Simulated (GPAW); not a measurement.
Runs of GPAW 26.7.0 on MoSe2. The typed cell holds 6 atoms: a = 3.292 Å, b = 3.292 Å, c = 13.067 Å, α = 82.76°, β = 82.76°, γ = 60.00°. 

```csv
task,level,U,smearing,response ecut,maxiter,response k mesh,response bands,kernels,gap on the mesh (eV)
dielectric tensor,PBE,-,fermi-dirac 0.001 eV,80 eV,150,5 × 5 × 2,74,["RPA"],0.78
single point,PBE,-,fermi-dirac 0.05 eV,-,120,-,-,-,0.78
dielectric tensor,PBE+U,Mo d U = 4.0 eV,fermi-dirac 0.001 eV,80 eV,150,5 × 5 × 2,74,["RPA"],(a)
dielectric tensor,PBE+U,Mo d U = 6.0 eV,fermi-dirac 0.001 eV,80 eV,150,5 × 5 × 2,74,["RPA"],none
dielectric tensor,PBE+U,Mo d U = 2.0 eV,fermi-dirac 0.001 eV,80 eV,150,5 × 5 × 2,74,["RPA"],0.76
```

Alike in all rows: potentials or basis GPAW PAW data sets (gpaw-data 1.2.1), pw; no spin polarisation; cell a zone-boundary wave of random shape, sigma 0.05 Å; k mesh 6 × 6 × 2; cutoff (eV) 450; the mesh is coarse, so values aren't converged.

Q: Fill in the values left out.

A: (a) 0.73.

Caveats: some runs use coarse meshes; the long-wavelength limit can be off by several per cent where d states take part (some runs); an odd mesh through Γ misses points on the zone boundary, where band edges often lie (some runs); response on these states lacks terms of the Hamiltonian (some runs); U without spin polarisation on a metal has little footing (some runs).

A k mesh can miss the band edges, and the runs leave out spin-orbit coupling on Mo, Se.

A gap of «none» marks a metal or a gap under the smearing width.

Time and hardware: 5 timed runs behind this (inputs of 6 atoms) took 2.2 to 12 min of wall time each (median 6.8 min), on one thread of Arm Neoverse V1. For example: PBE single point, 2.2 min. The hosts were shared with other jobs.
